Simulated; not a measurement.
# LiH2N (I-4) by several functionals

All numbers come from an electronic-structure code. Calculated for a static, non-magnetic cell.

Structure: a 16-atom cell of LiH2N (I-4) from a materials database, at its r2SCAN minimum. It is tetragonal, I-4 (No. 82); conventional cell a = 4.942 Å, c = 10.246 Å, 7.82 Å³ an atom. Around Li lie 4 N at 2.19 Å and 4 H at 2.32 Å; around Li lie 4 N at 2.04–2.19 Å and 2 H at 2.17 Å; around Li lie 4 N at 2.04 Å and 4 H at 2.33 Å; around H lie 1 N at 1.02 Å and 1 Li at 2.17 Å; around H lie 1 N at 1.02 Å and 2 Li at 2.32–2.33 Å; around N lie 2 H at 1.02 Å and 4 Li at 2.04–2.19 Å.

Relaxed lattice by functional, symmetry kept:
```tsv
functional	k mesh	a (Å)	c (Å)	volume (Å³/atom)
PBE	6×6×6	5.021	10.388	8.18
r2SCAN	6×6×6	4.942	10.246	7.82
```

On this one geometry the levels give:

| level | k mesh | gap (eV) | kind | edges | least direct gap (eV) |
| --- | --- | --- | --- | --- | --- |
| PBE | 8×8×8 | 3.40 | indirect | X → Γ | 3.59 |
| r2SCAN | 8×8×8 | 3.88 | indirect | X → Γ | 4.07 |
| HSE06 | 4×4×4 | 4.88 | indirect | X → Γ | 5.07 |
| PBE0 | 4×4×4 | 5.62 | indirect | X → Γ | 5.81 |

PBE: smearing of 0.02 eV; the others have fixed occupations.
Wave cutoffs: 420 eV, 500 eV (r2SCAN).

With HSE06 the valence top lies at X and the conduction bottom at Γ, 4.88 eV higher; the smallest vertical gap, at Γ, is 5.07 eV. With r2SCAN, at Γ the top three valence levels group as 2+1 from the top, spread over 32 meV.

r2SCAN covers 33 % of the step from PBE to HSE06. All these functionals give a gap of the same kind, indirect.

r2SCAN (ground state on 6×6×6): The electronic dielectric tensor ε∞ is 2.59 along x and y, 2.62 along z. Born charges, averaged over directions: Li +0.90 to +0.93, H +0.14, N -1.20 e. The program notes that the ground state's band table doesn't vouch for all the bands that the response reads.

The meshes of the hybrids are coarse, so their gaps aren't converged to the digits shown.

The splittings at Γ are without spin-orbit coupling, which regroups them where it is of like size or larger.

Time and hardware: 7 timed runs behind this (inputs of 16 atoms) needed 5.1 to 54 s of wall time each (median 13 s), on one NVIDIA H100 GPU, with 2 threads of AMD EPYC 7R13 (Zen 3). Of these: PBE band structure, 5.1 s; r2SCAN single point, 8.8 s; PBE relaxation, 12 s; r2SCAN relaxation, 13 s; PBE0 single point, 53 s; HSE06 single point, 54 s. This isn't a like-for-like benchmark. The hosts were shared, and the program was a development build.
